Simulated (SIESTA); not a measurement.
## TiPd2 under changes of volume

One of the cells (15.687 Å³/atom); the others are scaled copies at fixed shape and fractional positions:

```
Pd Ti
1.0
    -1.63740    1.63740    4.38823
     1.63740   -1.63740    4.38823
     1.63740    1.63740   -4.38823
Pd Ti
2 1
Direct
  0.34314 0.34314 0.00000
  0.65687 0.65687 0.00000
  0.00000 0.00000 0.00000
```

The cell comes from a database or a generator and needn't be the stable form of this composition.

```yaml
Program: SIESTA 5.4.2
Functional: LDA
Potentials_or_basis: PseudoDojo 0.4 standard (LDA files)
Basis: DZP (energy shift 0.003 Ry; two zetas on semicore shells)
Grid_cutoff: 800 Ry
Energy_shift: 0.003 Ry
k_mesh: 11 × 11 × 11
Occupations: fermi-dirac, width 0.05 eV
Spin: no spin polarisation
```

```csv
volume (Å³/atom),energy over the lowest point (meV/atom),pressure (GPa),largest force (eV/Å)
14.746,0.00,-2.7,0.200
15.059,9.11,-6.5,0.130
15.373,25.12,-9.8,0.066
15.687,?,?,?
16.001,74.75,-15.2,0.062
16.314,106.84,-17.4,0.116
16.628,143.05,-19.5,0.171
```

Task: What does the run at 15.687 Å³/atom give?

Result: Energy over the lowest point 47.25 meV/atom; pressure -12.7 GPa; largest force 0.000 eV/Å.

Worked out: A Birch-Murnaghan fit of order 3 (a polynomial in V^(-2/3)) to the other rows has its minimum at 14.54 Å³/atom, just outside them, with B0 = V·E''(V) = 203 GPa and B' = 5.0 at fixed shape and positions, which overstates the stiffness. It gives 47.28 meV/atom at 15.687 Å³/atom, against the run's 47.25, and -dE/dV = -12.7 GPa, against -12.7.

Energies are extrapolated to zero smearing.

Caveats: the basis of atomic orbitals isn't converged, which shifts pressures, moduli and gaps.

Timing: 7 timed runs behind this (LDA single point; inputs of 3 atoms) took 2.7 to 3.2 min of wall time each (median 3 min), on one thread of Arm Neoverse V2. Launch command of the longest: `siesta < TiPd2.fdf > TiPd2.out 2>&1`. The hosts were shared, so the times are rough.
